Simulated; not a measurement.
FeSi₂ (P4/mmm), the program, DFT, PBEsol, PAW with the program's default frozen-core files, scalar-relativistic.

Command: `dft run input.yaml --threads 2 --pin off --max-ram 6144MiB --backend cpu --events-out ev --progress --plain --runs-dir out`

```yaml
crystal:
  lattice:
    - [2.684, 0.0, 0.0]
    - [0.0, 2.684, 0.0]
    - [0.0, 0.0, 5.128]
  atoms:
    - { symbol: Fe, position: [0.0, 0.0, 0.0], spin: 3.0, spin_axis: [0.0, 0.0, 1.0] }
    - { symbol: Si, position: [0.5, 0.5, 0.27] }
    - { symbol: Si, position: [0.5, 0.5, 0.73] }
magnetization:
  noncollinear: true
  spin_spiral: { q: [0.3333333333, 0.3333333333, 0.0] }
kpoints:
  mp_grid: { grid: [12, 12, 5] }
scf:
  occupations: { method: fermi_dirac, width: 0.03 }
  max_iter: 75
  lower_state_search: "off"
hamiltonian:
  xc: pbesol
  pseudopotentials: { kind: paw }
output:
  eigenvalues: false
```

Task: How does this run end?

Result: The program refused the input. Moments along the rotation axis don't turn, so there is no spiral.
```
Error: inconsistent input (magnetization.spin_spiral, crystal.atoms[].spin_axis): no atom starts with a moment across z, which is what a spiral turns (a moment without a spin_axis starts along z); type a spin_axis across z, or at a slant to it for a cone
```

Timing: the run behind this (3 atoms in its input) lasted 0.05 s of wall time on 2 threads of AMD EPYC 7R43 (Zen 3), with a peak memory of 0.072 GiB. The host was shared, and the program was a development build.
